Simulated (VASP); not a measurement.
Set up this calculation in VASP 6.6.1, as the native input.

```yaml
Task: relaxation of cell and atoms
Functional: PBEsol
Potentials_or_basis: VASP PAW PBE potentials, release 64 (Ga, As)
Cutoff: 580 eV
k_mesh: 12 × 12 × 6
Occupations: gaussian, width 0.1 eV
Spin: no spin polarisation
Further_INCAR_settings: ALGO = Normal; EDIFF = 1e-07; IBRION = 2; EDIFFG = -0.005; NSW = 90; ISIF = 3
```

The structure of GaAs lies in POSCAR:

```
GaAs
1.0
    3.9935904400      0.0000000000      0.0000000000
   -1.9967952200      3.4585507800      0.0000000000
    0.0000000000      0.0000000000      6.5861091900
Ga As
2 2
Direct
    0.3333333300      0.6666666700      0.9999841000
    0.6666666700      0.3333333300      0.4999841000
    0.3333333300      0.6666666700      0.3740159000
    0.6666666700      0.3333333300      0.8740159000
```

Measurements of this composition are mostly on another form, of space group No. 216.

These files were run (other wordings do the same):

INCAR

```
ALGO = Normal
EDIFF = 1E-7
EDIFFG = -0.005
ENCUT = 580
GGA = PS
IBRION = 2
ISIF = 3
ISMEAR = 0
LASPH = True
LCHARG = False
LREAL = False
LWAVE = False
NELM = 60
NSW = 90
PREC = Accurate
SIGMA = 0.1
```

KPOINTS

```
k-points
0
Gamma
  12 12 6
```

Potentials or basis: VASP PAW PBE potentials, release 64 (Ga, As).

Command:

```console
$ cat potpaw_PBE.64/Ga/POTCAR potpaw_PBE.64/As/POTCAR > POTCAR
$ mpirun -np 1 vasp_std > vasp.out
```

Results of the run:

| Property | Result |
| --- | --- |
| Relaxed volume | 22.93 Å³/atom |
| Relaxed cell | a = 4.005 Å, b = 4.005 Å, c = 6.602 Å, α = 90.00°, β = 90.00°, γ = 120.00° |
| Space group after relaxing (to 0.05 Å) | P6_3mc (No. 186) |
| Energy gained by relaxing | 0.3 meV/atom |
| Ionic steps | 3 |
| Pressure after relaxing | 0.0 GPa |
| Band gap on the k mesh | 0.41 eV, direct |

Caveat: the PAW data sets were made with another functional, which shifts forces and pressure a little.

Wall time 73 s on 1 thread of Intel(R) Xeon(R) 6975P-C (Granite Rapids), on a shared host, peak memory 0.3 GiB.
